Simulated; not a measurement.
**What DFT gives for Sr2YReO6**

```
Re O Y Sr
1.0
     0.00000    4.16412    4.16412
     4.16412    0.00000    4.16412
     4.16412    4.16412    0.00000
Re O Y Sr
1 6 1 2
Cartesian
  0.0000 0.0000 0.0000
  2.0821 4.1641 4.1641
  4.1641 2.0821 4.1641
  6.2462 4.1641 4.1641
  4.1641 6.2462 4.1641
  4.1641 4.1641 2.0821
  4.1641 4.1641 6.2462
  4.1641 4.1641 4.1641
  2.0821 2.0821 2.0821
  6.2462 6.2462 6.2462
```

Method: PBE, no spin polarisation; PAW, plane waves to 420 eV, 7×7×7 Γ-centred mesh, fermi-dirac occupations (width 0.1 eV), atoms fixed.

Question: What is the formation energy?

Answer: -2.42 eV an atom against the elements' usual phases (free molecules for gases, crystals otherwise, with no correction for O₂ or N₂), so it is bound against them; other compounds may still compete. Relaxing would lower it.

Question: What does the stress say?

Answer: The pressure is -2.0 GPa (compression positive), so with the atoms held at these fractions the cell would first shrink; the forces are large, so a full relaxation may end otherwise.

Question: Which atom feels the largest force, and which way?

Answer: The largest is on O6 (and as large on other atoms): 4.42 eV/Å, components (0.00, 0.00, -4.42). It makes 0° with the line to a nearest neighbour, Re1 at 2.08 Å, pointing towards it.

Question: Describe some of the short contacts.

Answer: Re–O at 2.08 Å: least valence density 0.73 e/Å³ and ELF 0.27 there. O–Y at 2.08 Å: least valence density 0.62 e/Å³ and ELF 0.17 there. Sr–O at 2.94 Å: least valence density 0.10 e/Å³ and ELF 0.04 there. Both are smooth PAW fields, read partly inside the augmentation spheres.

Question: Is there a gap?

Answer: It is a metal, with about 5.9 states/eV a cell as the mean within 0.25 eV of the Fermi level, mostly Re d (65 %) and O p (27 %).

Origin: a database entry at a rescaled volume. Caveats: many states at the Fermi level without spin polarisation, so a magnetic state may lie lower; the Fermi level lies in a narrow band between gaps, which spin or distortion may split; correlation that this level lacks may open a gap in such a compound; forces this large suggest misplaced atoms in the database entry; atoms or cell far from equilibrium.

Run time: the run behind this (10 atoms in its input) took 77 s of wall time on one thread (processor not recorded). The program was a development build.
